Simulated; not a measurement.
# SnSe2 (P-3m1): further runs

The runs below take SnSe2 through relaxation of cell and atoms, single point, with RPBE, PBE+D3(BJ), PBE+D4, PBE.

Program: an electronic-structure code. These are calculated values, not measurements. Logs are shortened: lines on timing, memory, paths and dates and some standing lists are left out, and cuts for length are marked.

## (1) The structure

The structure is trigonal, space group P-3m1 (No. 164). Conventional cell: a = 3.811 Å, b = 3.811 Å, c = 6.136 Å, α = 90.00°, β = 90.00°, γ = 120.00°. Sn (site symmetry -3m) is surrounded by 6 Se at 2.68 Å. Se (site symmetry 3m) has 3 Sn at 2.68 Å as nearest neighbours.

## (2) Relaxation of cell and atoms, RPBE

input.yaml reads:

```yaml
crystal:
  lattice:
    - [3.811, 0.0, 0.0]
    - [-1.9055, 3.3004228138, 0.0]
    - [0.0, 0.0, 6.136]
  atoms:
    - { symbol: Sn, position: [0.0, 0.0, 0.0] }
    - { symbol: Se, position: [0.6666666667, 0.3333333333, 0.751] }
    - { symbol: Se, position: [0.3333333333, 0.6666666667, 0.249] }
hamiltonian:
  xc: rpbe
  pseudopotentials: { kind: paw }
kpoints:
  mp_grid: { grid: [8, 8, 5] }
scf:
  occupations: { method: fermi_dirac, width: 0.05 }
output:
  forces: true
  stress: true
relax:
  f_tol: 0.01
  max_steps: 40
  cell: { stress_tol: 0.05 }
```

Potentials or basis: built-in PAW.

Started as:

```sh
> dft run input.yaml --threads 2 --pin off --max-ram 5632MiB --backend cpu --events-out ev --progress --plain --runs-dir out
```

The log of the run:

```text
Warning: RAYON_NUM_THREADS=2 ignored (pool sized by the plan → 2); use --threads N
Engine: dft, x86_64-unknown-linux-gnu
Pseudopotentials: kind: paw
Pseudopotential: Sn, paw, valence charge 14, recommended cutoff 420 eV (normal), Sn.paw
Pseudopotential: Se, paw, valence charge 16, recommended cutoff 420 eV (normal), Se.paw
Functional definition: RPBE
  parameter kappa = 0.804
  parameter beta = 0.06672455060314922
  exchange = rpbe_x(kappa = kappa, mu = beta*pi^2/3)
  correlation = pbe_c(beta = beta)
Crystal: 3 atoms, lattice volume = 77.178 Å³
Basis set: ecut = 420 eV, 1485 PW (Γ), exchange–correlation on 54×54×90 points (8 copies of the dense FFT grid, shifted against one another)
Bands: 28, of which v1, the nominal top of the filled ones, is band 23 counted from 1 (22 counted from 0)
Symmetry: 12 space group operations
Space group: P-3m1 (ITA 164), of the structure as read, at distance tolerance 4.3e-5 Å
k-points: 40 of 320
Non-local potential: Sn, projectors of the file, l = 0: 2, l = 1: 2, l = 2: 2, l = 3: 2
Non-local potential: Se, projectors of the file, l = 0: 2, l = 1: 2, l = 2: 3, l = 3: 1
PAW form: soft (Blöchl's): semilocal exchange-correlation on the pseudo side does not see the compensation charge
PAW frozen core: Sn, regenerated for the run's functional, and the local potential with it (the file was generated under x = pbe(κ = 0.804, μ = 0.2195149727645171), c = pbe(β = 0.06672455060314922))
PAW frozen core: Se, regenerated for the run's functional, and the local potential with it (the file was generated under x = pbe(κ = 0.804, μ = 0.2195149727645171), c = pbe(β = 0.06672455060314922))
PAW one-centre angular grid: Sn, 590 points (default); XC on 64 Gauss nodes
PAW one-centre angular grid: Se, 590 points (default); XC on 64 Gauss nodes
Initial density: superposition of atomic densities (neutral atoms: chi_scale 0, normalization atom), corrected by the library's trained network
Initial wavefunctions: pseudopotential atomic-orbital guess
Functional: x = rpbe, c = pbe(β = 0.06672455060314922)
SCF iter   1: F=—  HF=-16983.851739 eV  |F-HF|=—  |Δ(HF+E_count)|=         —  Δρ=3.43e-3  dr2=7.91e-3  ethr=1.77e-3  ⟨swp⟩=6.5  Hψ=4998  notcnv=0
preconditioner: auto → Resta (q_TF=auto, 2.503 Å⁻¹)  ε∞=2.7  [insulator: Δε(μ)=0.904 eV  Ē_g=16.317 eV  σ=0.050 eV  W_gap=1.00  n_scr=22 (ndim 8)  ℏωp=21.6 eV  f_vac=0.080  D(μ)=0.00/eV (n_scr^D=0)  ε∞_Penn≈2.7]
SCF iter   2: F=—  HF=-16983.850386 eV  |F-HF|=—  |Δ(HF+E_count)|=   1.35e-3  Δρ=1.67e-3  dr2=1.35e-3  ethr=1.72e-5  ⟨swp⟩=3.0  Hψ=2522  notcnv=0  defer=19
SCF iter   3: F=—  HF=-16983.850795 eV  |F-HF|=—  |Δ(HF+E_count)|=   4.09e-4  Δρ=6.50e-4  dr2=2.43e-4  ethr=2.93e-6  ⟨swp⟩=2.8  Hψ=2075  notcnv=0  defer=19
SCF iter   4: F=—  HF=-16983.850950 eV  |F-HF|=—  |Δ(HF+E_count)|=   1.55e-4  Δρ=1.28e-4  dr2=1.49e-5  ethr=5.29e-7  ⟨swp⟩=2.0  Hψ=1421  notcnv=0  defer=19
SCF iter   5: F=—  HF=-16983.850968 eV  |F-HF|=—  |Δ(HF+E_count)|=   1.85e-5  Δρ=4.77e-5  dr2=2.69e-6  ethr=3.24e-8  ⟨swp⟩=2.6  Hψ=1698  notcnv=0  defer=19
SCF iter   6: F=—  HF=-16983.850976 eV  |F-HF|=—  |Δ(HF+E_count)|=   7.35e-6  Δρ=1.04e-5  dr2=1.33e-7  ethr=5.85e-9  ⟨swp⟩=2.0  Hψ=1422  notcnv=0  defer=19
SCF iter   7: F=-16983.850977 eV  HF=-16983.850976 eV  |F-HF|=4.39e-8  |Δ(HF+E_count)|=   6.54e-7  Δρ=3.33e-6  dr2=1.32e-8  ethr=2.17e-10  ⟨swp⟩=5.0  Hψ=4187  notcnv=0
SCF 1 converged in 7 iterations: F = -16983.850977 eV  dr2 = 1.32e-8
relax step   1: F+E_penalty+E_count = -16983.85097651 eV  Δ(F+E_penalty+E_count) = +0.000e0 eV  max|allowed force component| = 8.323e-1 eV/Å  Δτ_max = 0.0000 Å  P = +7.378 GPa  Ω = 77.178 Å³  (7 SCF iters, dr2 threshold 1.00e-7 eV, accepted)
Crystal: 3 atoms, lattice volume = 86.537 Å³
Basis set: ecut = 420 eV, 1737 PW (Γ), exchange–correlation on 54×54×90 points (8 copies of the dense FFT grid, shifted against one another)
Initial density: handed on by an earlier stage of this run
Initial wavefunctions: those handed on with the density
iter 1 solved again at ethr=9.96e-5 eV; its pass at ethr=3.10e-3 eV (dr2=4.58e-2 eV) is discarded
SCF iter   1: F=—  HF=-16983.925233 eV  |F-HF|=—  |Δ(HF+E_count)|=         —  Δρ=7.50e-3  dr2=4.55e-2  ethr=9.96e-5  ⟨swp⟩=1.0  Hψ=6873  notcnv=0
preconditioner: auto → Resta (q_TF=auto, 2.456 Å⁻¹)  ε∞=2.7  [insulator: Δε(μ)=0.386 eV  Ē_g=15.536 eV  σ=0.050 eV  W_gap=0.96  n_scr=22 (ndim 8)  ℏωp=20.4 eV  f_vac=0.105  D(μ)=0.05/eV (n_scr^D=0)  ε∞_Penn≈2.7]
SCF iter   2: F=—  HF=-16983.918851 eV  |F-HF|=—  |Δ(HF+E_count)|=   6.38e-3  Δρ=3.88e-3  dr2=1.36e-2  ethr=9.88e-5  ⟨swp⟩=3.0  Hψ=1772  notcnv=0
SCF iter   3: F=—  HF=-16983.919466 eV  |F-HF|=—  |Δ(HF+E_count)|=   6.15e-4  Δρ=6.96e-4  dr2=5.57e-4  ethr=2.96e-5  ⟨swp⟩=2.2  Hψ=2079  notcnv=0
SCF iter   4: F=—  HF=-16983.919612 eV  |F-HF|=—  |Δ(HF+E_count)|=   1.46e-4  Δρ=4.01e-4  dr2=1.28e-4  ethr=1.21e-6  ⟨swp⟩=2.0  Hψ=2040  notcnv=0
SCF iter   5: F=—  HF=-16983.919801 eV  |F-HF|=—  |Δ(HF+E_count)|=   1.90e-4  Δρ=1.31e-4  dr2=3.25e-5  ethr=2.79e-7  ⟨swp⟩=2.0  Hψ=2045  notcnv=0
SCF iter   6: F=—  HF=-16983.919827 eV  |F-HF|=—  |Δ(HF+E_count)|=   2.52e-5  Δρ=4.27e-5  dr2=2.13e-6  ethr=7.08e-8  ⟨swp⟩=2.0  Hψ=1457  notcnv=0
SCF iter   7: F=-16983.919834 eV  HF=-16983.919833 eV  |F-HF|=6.16e-7  |Δ(HF+E_count)|=   6.61e-6  Δρ=1.43e-5  dr2=1.53e-7  ethr=6.52e-10  ⟨swp⟩=5.5  Hψ=4784  notcnv=0
SCF 2 converged in 7 iterations: F = -16983.919834 eV  dr2 = 1.53e-7
[... 88 lines left out ...]
Crystal: 3 atoms, lattice volume = 102.507 Å³
Basis set: ecut = 420 eV, 2041 PW (Γ), exchange–correlation on 54×54×100 points (8 copies of the dense FFT grid, shifted against one another)
iter 1 solved again at ethr=3.55e-5 eV; its pass at ethr=3.10e-3 eV (dr2=1.63e-2 eV) is discarded
SCF iter   1: F=—  HF=-16984.132779 eV  |F-HF|=—  |Δ(HF+E_count)|=         —  Δρ=3.75e-3  dr2=1.61e-2  ethr=3.55e-5  ⟨swp⟩=1.5  Hψ=6698  notcnv=0
preconditioner: auto → Resta (q_TF=auto, 2.387 Å⁻¹)  ε∞=2.4  [insulator: Δε(μ)=0.832 eV  Ē_g=15.794 eV  σ=0.050 eV  W_gap=1.00  n_scr=22 (ndim 8)  ℏωp=18.7 eV  f_vac=0.272  D(μ)=0.00/eV (n_scr^D=0)  ε∞_Penn≈2.4]
[... 40 lines left out ...]
SCF 13 converged in 5 iterations: F = -16984.130248 eV  dr2 = 5.97e-8
relax step  13: F+E_penalty+E_count = -16984.13024835 eV  Δ(F+E_penalty+E_count) = -6.618e-4 eV  max|allowed force component| = 1.145e-3 eV/Å  Δτ_max = 0.0081 Å  P = -0.013 GPa  Ω = 108.128 Å³  energy of the carried Pulay correction = -2.071e-3 eV  (5 SCF iters, dr2 threshold 2.61e-7 eV, accepted)
Crystal: 3 atoms, lattice volume = 107.716 Å³
Basis set: ecut = 420 eV, 2091 PW (Γ), exchange–correlation on 54×54×100 points (8 copies of the dense FFT grid, shifted against one another)
iter 1 solved again at ethr=3.28e-7 eV; its pass at ethr=3.10e-3 eV (dr2=1.51e-4 eV) is discarded
SCF iter   1: F=—  HF=-16984.130360 eV  |F-HF|=—  |Δ(HF+E_count)|=         —  Δρ=3.28e-4  dr2=1.33e-4  ethr=3.28e-7  ⟨swp⟩=3.0  Hψ=6473  notcnv=0
preconditioner: auto → Resta (q_TF=auto, 2.368 Å⁻¹)  ε∞=2.3  [insulator: Δε(μ)=0.836 eV  Ē_g=15.802 eV  σ=0.050 eV  W_gap=1.00  n_scr=24 (ndim 8)  ℏωp=18.2 eV  f_vac=0.298  D(μ)=0.00/eV (n_scr^D=0)  ε∞_Penn≈2.3]
SCF iter   2: F=—  HF=-16984.130327 eV  |F-HF|=—  |Δ(HF+E_count)|=   3.38e-5  Δρ=1.51e-4  dr2=1.54e-5  ethr=2.88e-7  ⟨swp⟩=2.0  Hψ=1318  notcnv=0
SCF iter   3: F=—  HF=-16984.130351 eV  |F-HF|=—  |Δ(HF+E_count)|=   2.44e-5  Δρ=5.14e-5  dr2=2.01e-6  ethr=3.35e-8  ⟨swp⟩=2.6  Hψ=1958  notcnv=0
SCF iter   4: F=—  HF=-16984.130350 eV  |F-HF|=—  |Δ(HF+E_count)|=   5.15e-7  Δρ=1.12e-5  dr2=1.64e-7  ethr=4.38e-9  ⟨swp⟩=2.6  Hψ=2022  notcnv=0
SCF iter   5: F=—  HF=-16984.130350 eV  |F-HF|=—  |Δ(HF+E_count)|=   9.10e-8  Δρ=2.53e-6  dr2=8.12e-9  ethr=3.57e-10  ⟨swp⟩=2.0  Hψ=2045  notcnv=0
SCF iter   6: F=—  HF=-16984.130350 eV  |F-HF|=—  |Δ(HF+E_count)|=   1.06e-8  Δρ=9.96e-7  dr2=8.84e-10  ethr=1.77e-11  ⟨swp⟩=2.0  Hψ=2043  notcnv=0
SCF iter   7: F=—  HF=-16984.130350 eV  |F-HF|=—  |Δ(HF+E_count)|=  3.89e-10  Δρ=2.53e-7  dr2=7.04e-11  ethr=1.92e-12  ⟨swp⟩=2.4  Hψ=2060  notcnv=0
SCF iter   8: F=-16984.130350 eV  HF=-16984.130350 eV  |F-HF|=7.28e-12  |Δ(HF+E_count)|=  2.18e-11  Δρ=4.91e-8  dr2=3.50e-12  ethr=1.00e-12  ⟨swp⟩=6.8  Hψ=5996  notcnv=0
SCF 14 converged in 8 iterations: F = -16984.130350 eV  dr2 = 3.50e-12
relax step  14: F+E_penalty+E_count = -16984.13035031 eV  Δ(F+E_penalty+E_count) = -1.020e-4 eV  max|allowed force component| = 8.245e-5 eV/Å  Δτ_max = 0.0045 Å  P = -0.004 GPa  Ω = 107.716 Å³  energy of the carried Pulay correction = -1.990e-3 eV  (8 SCF iters, accepted)
Basis set: ecut = 420 eV, 2091 PW (Γ), exchange–correlation on 54×54×120 points (8 copies of the dense FFT grid, shifted against one another)
iter 1 solved again at ethr=1.71e-6 eV; its pass at ethr=3.10e-3 eV (dr2=7.86e-4 eV) is discarded
SCF iter   1: F=—  HF=-16984.127758 eV  |F-HF|=—  |Δ(HF+E_count)|=         —  Δρ=9.10e-4  dr2=5.91e-4  ethr=1.71e-6  ⟨swp⟩=2.1  Hψ=7309  notcnv=0
preconditioner: auto → Resta (q_TF=auto, 2.368 Å⁻¹)  ε∞=2.3  [insulator: Δε(μ)=0.827 eV  Ē_g=15.756 eV  σ=0.050 eV  W_gap=1.00  n_scr=24 (ndim 8)  ℏωp=18.2 eV  f_vac=0.300  D(μ)=0.00/eV (n_scr^D=0)  ε∞_Penn≈2.3]
SCF iter   2: F=—  HF=-16984.130770 eV  |F-HF|=—  |Δ(HF+E_count)|=   3.01e-3  Δρ=4.42e-4  dr2=3.45e-5  ethr=1.29e-6  ⟨swp⟩=2.9  Hψ=1800  notcnv=0
SCF iter   3: F=—  HF=-16984.130750 eV  |F-HF|=—  |Δ(HF+E_count)|=   1.95e-5  Δρ=2.58e-4  dr2=5.88e-5  ethr=7.49e-8  ⟨swp⟩=3.3  Hψ=1892  notcnv=0
SCF iter   4: F=—  HF=-16984.131571 eV  |F-HF|=—  |Δ(HF+E_count)|=   8.21e-4  Δρ=1.78e-4  dr2=2.28e-5  ethr=7.49e-8  ⟨swp⟩=2.9  Hψ=1688  notcnv=0
SCF iter   5: F=—  HF=-16984.132882 eV  |F-HF|=—  |Δ(HF+E_count)|=   1.31e-3  Δρ=5.13e-5  dr2=6.21e-6  ethr=4.95e-8  ⟨swp⟩=3.0  Hψ=1832  notcnv=0
SCF iter   6: F=—  HF=-16984.133001 eV  |F-HF|=—  |Δ(HF+E_count)|=   1.19e-4  Δρ=6.70e-6  dr2=2.78e-7  ethr=1.35e-8  ⟨swp⟩=2.0  Hψ=1451  notcnv=0
SCF iter   7: F=—  HF=-16984.133001 eV  |F-HF|=—  |Δ(HF+E_count)|=   3.27e-7  Δρ=4.19e-6  dr2=8.49e-8  ethr=6.04e-10  ⟨swp⟩=2.0  Hψ=2040  notcnv=0
SCF iter   8: F=—  HF=-16984.133001 eV  |F-HF|=—  |Δ(HF+E_count)|=   1.63e-8  Δρ=1.44e-6  dr2=9.81e-9  ethr=1.84e-10  ⟨swp⟩=2.0  Hψ=1342  notcnv=0
SCF iter   9: F=—  HF=-16984.133001 eV  |F-HF|=—  |Δ(HF+E_count)|=   3.17e-9  Δρ=3.28e-7  dr2=4.22e-10  ethr=2.13e-11  ⟨swp⟩=2.6  Hψ=1475  notcnv=0
SCF iter  10: F=-16984.133001 eV  HF=-16984.133001 eV  |F-HF|=3.27e-11  |Δ(HF+E_count)|=  4.18e-10  Δρ=8.04e-8  dr2=2.71e-11  ethr=1.00e-12  ⟨swp⟩=5.0  Hψ=5321  notcnv=0
SCF 15 converged in 10 iterations: F = -16984.133001 eV  dr2 = 2.71e-11
relax step  15: F+E_penalty+E_count = -16984.13300070 eV  Δ(F+E_penalty+E_count) = -2.650e-3 eV  max|allowed force component| = 1.454e-3 eV/Å  Δτ_max = 0.0000 Å  P = +0.001 GPa  Ω = 107.716 Å³  stress off target by 3.81e-2 GPa  SCF on the basis re-selected at this cell (its energy is not comparable with the rows above)  (10 SCF iters)
basis re-selected at this cell: Δ(F+E_penalty+E_count) = -2.650e-3 eV, ΔP = +0.005 GPa vs the last step (what re-selecting the basis moved, of the pressure what is left beyond the Pulay correction that the steps carried, after the strain that the cell walked since its last selection, with what the two solves' SCF thresholds leave and, on support functions, any second-order correction that the steps lacked; it is no measure of the basis error at this ecutwfc). The dense FFT grid was sized anew with the basis: this SCF ran on 27×27×60 points, the steps before it on 27×27×50, so part of this shift can come from that change (see relax.cell in the input reference). This SCF's stress stands 3.81e-2 GPa from its target on what of the cell is left free (relax.cell.stress_tol is 5.00e-2 GPa) and its largest allowed force component is 1.45e-3 eV/Å (relax.f_tol is 1.00e-2 eV/Å): within both
SCF converged after 10 iterations
Free energy (F): -16984.133001 eV
Harris-Foulkes:  -16984.133001 eV  (|F-HF|=3.27e-11)
Internal energy: -16984.132973 eV  (E = F + TS)
E sigma→0 (E₀):  -16984.132987 eV
Entropy (-TS):   -0.000028 eV (-0.009 meV/atom)
Fermi energy:    4.507500 eV
--- Per-component energies (eV) ---
  E_band       = -1030.907937
  E_kinetic    = 421.321624
  E_local      = -8667.694847  (includes V_loc(G=0)·N_el)
  E_nonlocal   = -1226.382722
  E_hartree    = 4325.737043
  E_xc         = -589.297504
  E_vxc        = -288.310162  (∫ρ·V_xc dr)
  E_paw        = -7982.949608  (= ΣΔE_a)
  E_vpaw       = 78.684818  (= ΣTr[D̂ρ^β])
  E_aug_tail   = -0.001198  (compensation charges beyond the density's cutoff)
  E_ewald      = -3264.342841
  E_core_change = -0.522921  (= ΣΔE_core)
  E_smearing   = -0.000028  (= −TS)
  E_closure    = 0.000000  (closes the sum)
  Σ components = -16984.133001   (vs F -16984.133001, Δ=0.00e0)
--- Forces (eV/Å), atoms counted from 1 ---
  atom   1  Sn    -0.00000000     0.00000000     0.00000000
  atom   2  Se    -0.00000000    -0.00000000     0.00145409
  atom   3  Se     0.00000000     0.00000000    -0.00145409
  max |Σ_I F_I| component: 4.34e-19 eV/Å
--- Stress (GPa, compression-positive) ---
       -0.018320      -0.000000       0.000000
       -0.000000      -0.018320       0.000000
        0.000000       0.000000       0.038144
  P = ⅓ Tr σ = 0.0005 GPa (0.005 kbar)
--- Relaxed structure (13 steps of the walk, 13 accepted, 2 SCFs on fresh bases) ---
  F+E_penalty+E_count = -16984.13300070 eV   max|allowed force component| = 1.454e-3 eV/Å   (the final SCF, on the basis selected at the relaxed cell)
  cell:  # Å, volume = 107.7161 Å³
    - [3.9144633504689863, -1.9021381118114244e-32, 1.7100987150611367e-16]
    - [-1.9572316752344932, 3.3900247036892903, -8.550493575305683e-17]
    - [2.7533890620967974e-16, 3.0029544782648438e-33, 8.11718718527906]
  atoms:
    - { symbol: Sn, position: [-3.346343738000027e-34, -1.091605463309262e-34, 7.774591849635298e-19] }
    - { symbol: Se, position: [0.6666666666666665, 0.33333333333333326, 0.8033073263886491] }
    - { symbol: Se, position: [0.33333333333333326, 0.6666666666666665, 0.19669267361135057] }
```

Run time: 76 s. Hardware: 2 threads of Intel Xeon at 2.50GHz (Skylake/Cascade Lake), shared host; peak memory 0.48 GiB.

What came out:

| Item | Value |
| --- | --- |
| Free energy | -16984.1330 eV |
| Relaxed volume | 35.91 Å³/atom |
| Relaxed cell | a = 3.914 Å, b = 3.914 Å, c = 8.117 Å, α = 90.00°, β = 90.00°, γ = 120.00° |
| Space group after relaxing (to 0.05 Å) | P-3m1 (No. 164) |
| Energy gained by relaxing | 94.0 meV/atom |
| Ionic steps | 15 |
| Pressure after relaxing | 0.0 GPa |
| Band gap on the k mesh | 0.84 eV |

The path:
| step | energy change (eV) | largest force (eV/Å) | volume (Å³) |
| --- | --- | --- | --- |
| 1 | 0.0000 | 0.8323 | 77.18 |
| 2 | -0.0689 | 0.9719 | 86.54 |
| 3 | -0.1863 | 0.1147 | 92.62 |
| 4 | -0.2277 | 0.0610 | 91.33 |
| 5 | -0.2473 | 0.0526 | 92.81 |
| 6 | -0.2524 | 0.0464 | 95.09 |
| 7 | -0.2536 | 0.0032 | 96.60 |
| 8 | -0.2665 | 0.0009 | 96.60 |
| 9 | -0.2713 | 0.0112 | 98.49 |
| 10 | -0.2773 | 0.0209 | 102.51 |
| 11 | -0.2787 | 0.0118 | 104.22 |
| 12 | -0.2786 | 0.0647 | 108.50 |
| 13 | -0.2793 | 0.0011 | 108.13 |
| 14 | -0.2794 | 0.0001 | 107.72 |
| 15 | -0.2820 | 0.0015 | 107.72 |

Final structure:
```
CELL_PARAMETERS angstrom
3.91446 0.00000 0.00000
-1.95723 3.39002 0.00000
0.00000 0.00000 8.11719
ATOMIC_POSITIONS crystal
Sn 0.00000 0.00000 0.00000
Se 0.66667 0.33333 0.80331
Se 0.33333 0.66667 0.19669
```

Caveat: the volume moved by over 15 %; odd divisions of the mesh miss points on the zone boundary, where band edges often lie, so the gap on the mesh can be too wide; the plane-wave basis is chosen anew once the cell has moved, so the energies of steps on either side of that aren't comparable; spin-orbit coupling is left out, which moves the levels of the heavy elements; this functional lacks dispersion, which binds the layers, so the pressure and a relaxed spacing across them are unreliable, and here the layers came unbound; the volume moved by +40 % from the deposited cell, more than functionals usually miss; the PAW data sets come from PBE, with cores solved anew for the run's functional, which leaves a small shift of forces and pressure.

[end of part 1 of 2]
